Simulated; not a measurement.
# PtSe2 (Sudovikovite): equation of state with rPW86-PBE

PtSe2 (Sudovikovite):

```
Pt Se
1.0
     3.72400    0.00000    0.00000
    -1.86200    3.22508    0.00000
     0.00000    0.00000    5.06200
Pt Se
1 2
Direct
  0.00000 0.00000 0.00000
  0.66667 0.33333 0.75000
  0.33333 0.66667 0.25000
```

* Program: an electronic-structure code
* Task: equation of state
* Functional: rPW86-PBE
* Potentials or basis: built-in PAW
* Cutoff: 420 eV
* Density cutoff: 1680 eV
* k mesh: 8 × 8 × 5
* Occupations: fermi-dirac, width 0.05 eV
* Spin: no spin polarisation

The equilibrium volume is 22.73 Å³/atom (rough: see the caveat) and the bulk modulus at fixed shape and positions is 96 GPa (rough).

Energy against volume, from the lowest point:
```tsv
volume (Å³/atom)	energy (meV/atom)
19.049	227.48
19.455	167.49
19.860	117.59
20.265	76.77
20.671	44.09
21.076	18.75
21.481	0.00
```

All runs of the series together: 14 s on 2 threads of Arm Neoverse V2, on a shared host.

Caveat: the potentials were made for another functional, which shifts forces and pressure; the minimum lies near or beyond the end of the volumes run; the cell was scaled at fixed shape and fractional positions, which overstates the stiffness of a crystal with free parameters, most of all of layers and chains. The run has no spin-orbit coupling, so splittings on Pt are missing.
